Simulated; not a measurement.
Crystal: SiNi.

```xyz
8
Lattice="5.1731 0.0000 0.0000 0.0000 3.3381 0.0000 0.0000 0.0000 5.6049" Properties=species:S:1:pos:R:3 pbc="T T T"
Ni    5.1328    2.5036    4.5539
Ni    2.6268    0.8345    1.7514
Ni    2.5463    2.5036    3.8535
Ni    0.0403    0.8345    1.0510
Si    3.5111    0.8345    5.1425
Si    4.2486    2.5036    2.3400
Si    0.9245    0.8345    3.2649
Si    1.6620    2.5036    0.4624
```

Base run:

```yaml
Program: an electronic-structure code
Functional: PBE
Potentials_or_basis: all-electron LAPW, scalar-relativistic
Cutoff: 288 eV
Density_cutoff: 1154 eV
Basis_error_allowed: 0.002 eV/atom
k_mesh: 5 × 8 × 5
Occupations: fermi-dirac, width 0.05 eV
Spin: collinear spin, ferromagnetic start
Starting_moments: "[1.0, 1.0, 1.0, 1.0, 0.0, 0.0, 0.0, 0.0] μB"
```

Its results: pressure 1.7 GPa; net moment 0.00 μB per cell; largest force 0.052 eV/Å.

Problem. The run is repeated on the same cell with these changes: functional from PBE to r2SCAN. What comes out?

Solution. Pressure -3.2 GPa; net moment 0.00 μB per cell; largest force 0.143 eV/Å.

Not every run made on this cell is shown here.

Timing: of two timed runs behind this (inputs of 8 atoms), the shorter needed 85 s of wall time and the longer 1.7 min, on 4 threads of AMD EPYC 7R43 (Zen 3) or Intel Xeon Platinum 8375C (Ice Lake). Of these: r2SCAN band structure, 1.7 min. The hosts were shared, so the times are rough. The program was a development build.
